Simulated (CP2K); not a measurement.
Crystal: BaO2.

```
Ba O
1.0
     4.32590    0.00000    0.00000
     0.98506    4.21226    0.00000
    -2.65548   -2.10613    2.68814
Ba O
1 2
Cartesian
  0.0000 0.0000 0.0000
  3.2360 2.5665 0.0000
  2.0750 1.6457 0.0000
```

Base run:

```yaml
Program: CP2K 2026.2
Functional: PBE
Potentials_or_basis: POTENTIAL_UZH Ba GTH-PBE-q10, O GTH-PBE-q6; TZV2P-MOLOPT-PBE-GTH basis
Density_cutoff: 9524 eV
k_mesh: 10 × 10 × 10
Occupations: fermi-dirac, width 0.05 eV
Spin: no spin polarisation
```

Its results: band gap on the k mesh 2.19 eV, direct; pressure 4.5 GPa; largest force 0.384 eV/Å.

Problem. The run is repeated on the same cell with these changes: potentials or basis from POTENTIAL_UZH Ba GTH-PBE-q10, O GTH-PBE-q6; TZV2P-MOLOPT-PBE-GTH basis to POTENTIAL_UZH Ba GTH-PBE-q10, O GTH-PBE-q6; ccGRB-D basis; basis sets from Ba TZV2P-MOLOPT-PBE-GTH-q10, O TZV2P-MOLOPT-PBE-GTH-q6 to Ba ccGRB-D-q10, O ccGRB-D-q6. What comes out?

Solution. Band gap on the k mesh 3.22 eV, direct; pressure 9.2 GPa; largest force 0.777 eV/Å.

Caveats: spin-orbit coupling is left out, which moves the levels of the heavy elements; the basis of atomic orbitals isn't converged, which shifts pressures, moduli and gaps.

A k mesh can miss the band edges.

Of two timed runs behind this (PBE single point; inputs of 3 atoms), the shorter needed 30 s of wall time and the longer 5 min, on one thread of Arm Neoverse V1. Launch command: `OMP_NUM_THREADS=1 cp2k.psmp -i bao2_scf.inp -o bao2_scf.out`. The hosts were shared with other jobs.
